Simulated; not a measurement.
TaRu under changes of volume

One of the cells (15.794 Å³/atom); the others are scaled copies at fixed shape and fractional positions:

```xyz
2
Lattice="3.0530 0.0000 0.0000 0.0000 3.0530 0.0000 0.0000 0.0000 3.3890" Properties=species:S:1:pos:R:3 pbc="T T T"
Ta    1.5265    1.5265    1.6945
Ru    0.0000    0.0000    0.0000
```

| Property | Result |
| --- | --- |
| Program | unnamed code |
| Functional | r2SCAN |
| Potentials or basis | built-in PAW |
| Cutoff | 500 eV (not typed: the program's choice for these potentials) |
| k mesh | 9 × 9 × 8 |
| Occupations | fermi-dirac, width 0.05 eV |
| Spin | no spin polarisation |

```tsv
volume (Å³/atom)	energy over the lowest point (meV/atom)	pressure (GPa)
14.846	45.19	17.4
15.162	?	?
15.478	3.04	4.4
15.794	0.00	-1.2
16.110	7.46	-6.2
16.426	24.37	-10.8
16.742	49.75	-14.8
```

Problem. What does the run at 15.162 Å³/atom give?

Solution. Energy over the lowest point 17.70 meV/atom; pressure 10.6 GPa.

Worked out: A Birch-Murnaghan fit of order 3 (a polynomial in V^(-2/3)) to the other rows has its minimum at 15.72 Å³/atom with B0 = V·E''(V) = 270 GPa and B' = 4.2 at fixed shape and positions, which overstates the stiffness. It gives 17.66 meV/atom at 15.162 Å³/atom, against the run's 17.70, and -dE/dV = 10.6 GPa, against 10.6.

Energies are extrapolated to zero smearing.

Caveats: the PAW data sets come from PBE, with cores solved anew for the run's functional, which leaves a small shift of forces and pressure.

Run times: 7 timed runs behind this (r2SCAN single point; inputs of 2 atoms) needed 15 to 24 s of wall time each (median 19 s), on 2 threads of Intel Xeon at 2.5 GHz (Skylake/Cascade Lake). Launch command: `dft run input.yaml --threads 2 --pin off --max-ram 5632MiB --backend cpu --events-out ev --progress --plain --runs-dir out`. The hosts were shared with other jobs. The program was a development build.
